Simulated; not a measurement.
# Spin spirals in GdTe (P-6m2)

```yaml
crystal:
  lattice:
    - [4.14155, 0.00000, 0.00000]
    - [-2.07077, 3.58669, 0.00000]
    - [0.00000, 0.00000, 4.10524]
  atoms:
    - { symbol: Gd, position: [0.00000, 0.00000, 0.50000] }
    - { symbol: Te, position: [0.66667, 0.33333, 0.00000] }
```

The geometry is a structure from the Materials Project, held fixed and not relaxed.

Settings: PBE, 12×12×7 k mesh, Fermi–Dirac smearing of 0.08 eV. PAW means the program on its default frozen-core files. Site moments are integrated in spheres about the atoms. Start moments (μB): Gd1 7.2.

Flat spirals without spin–orbit coupling: moments start in the xy plane and turn about z by q·R from cell to cell, and their directions inside a cell are free. q runs from Γ to K = (0.333, 0.333, 0.000) in reciprocal cell vectors. Energies count from each method's run at q = 0. Each q is a vector of the k mesh, and the mesh is shifted by q/2 where needed, so that both spin components are sampled on the same points as at q = 0. In the program a GGA is taken by the program's default for non-collinear spins.

```
fraction of Γ–K  q (1/Å)  ΔF PAW (meV/cell)  largest moment, PAW (μB)
          0.000    0.000                0.0                      7.19
          0.250    0.253              +10.5                      7.17
          0.500    0.506              +45.6                      7.10
          0.750    0.759                  ?                         ?
          1.000    1.011             +117.2                      6.94
```

Question: What belongs in the row "0.750", column "largest moment, PAW (μB)"?

Answer: 7.00.

Question: Give the missing entry: row "0.750", column "ΔF PAW (meV/cell)".

Answer: +91.1.

q = 0 is the lowest point of the line, so the state at q = 0 is stable against these spirals.

Question: A further pair of PAW runs: spiral at 0.75 of the way from Γ to K, locally collinear functional, against the same at q = 0. What is the energy difference?

Answer: +97.4 meV/cell, with a largest moment of 6.99 μB.

Without U a semilocal functional puts the f levels too near the Fermi level, which can change moments and the order of magnetic states; site and cell moments are spin moments. Spin–orbit coupling is left out although heavy atoms are present. With open f shells a run can end in a state that isn't the lowest. These are results for the start and cell typed. The real compound can order otherwise, in a larger cell, or not at all, since semilocal functionals without spin fluctuations often overstate magnetism; near a collapse of the moment, mesh and smearing move it by tens of per cent.

Timing: 7 timed runs behind this (inputs of 2 atoms) took 28 s to 3.4 min of wall time each (median 2 min), on 2 threads of Intel Xeon 6975P-C (Granite Rapids). Launch command: `dft run input.yaml --threads 2 --pin off --max-ram 5120MiB --backend cpu --events-out ev --progress --plain --runs-dir out`. The hosts were shared with other jobs. The program was a development build.
